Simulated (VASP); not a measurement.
# Energy difference of two geometries in VASP: time against plane-wave cutoff (eV)

VASP 6.6.1. In each row only this setting changes. Both runs of a row used the same kind of processor and as many cores (1 or 2 or 8) on a shared host; rows can differ in both.

| Material | Functional | Atoms | Plane-wave cutoff (eV), loosest | Time (s) | Plane-wave cutoff (eV), tightest | Time (s) | Ratio |
|---|---|---|---|---|---|---|---|
| Ta (Fm-3m) | PBE | 1 | 180 | 11 | 590 | 23 | 2.2 |
| Bi (Im-3m) | PBE | 1 | 200 | 4.3 | 610 | 23 | 5.4 |
| Be (P6_3/mmc) | PBE | 2 | 200 | 7.8 | 650 | 24 | 3.1 |
| Fe (Im-3m) | r2SCAN | 1 | 220 | 9.9 | 710 | 32 | 3.2 |
| MgTe (P6_3mc) | revPBE | 4 | 160 | 9.7 | 600 | 36 | 3.7 |
| C (Fd-3m) | LAK | 2 | 320 | 19 | 840 | 50 | 2.6 |
| PbO (P4/nmm) | AM05 | 4 | 320 | 20 | 840 | 67 | 3.3 |
| BeTe (F-43m) | r2SCAN | 2 | 200 | 22 | 650 | 72 | 3.2 |
| SrO (Fm-3m) | PBE | 2 | 320 | 28 | 840 | 81 | 2.9 |

The tightest run takes 2.2 to 5.4 times as long as the loosest, 3.2 times in the median. These times include fixed costs, such as the start and steps that the setting doesn't touch.

Hardware for the timed run behind this: one MPI rank of Intel Xeon 6975P-C (Granite Rapids). The machine was shared with other jobs.
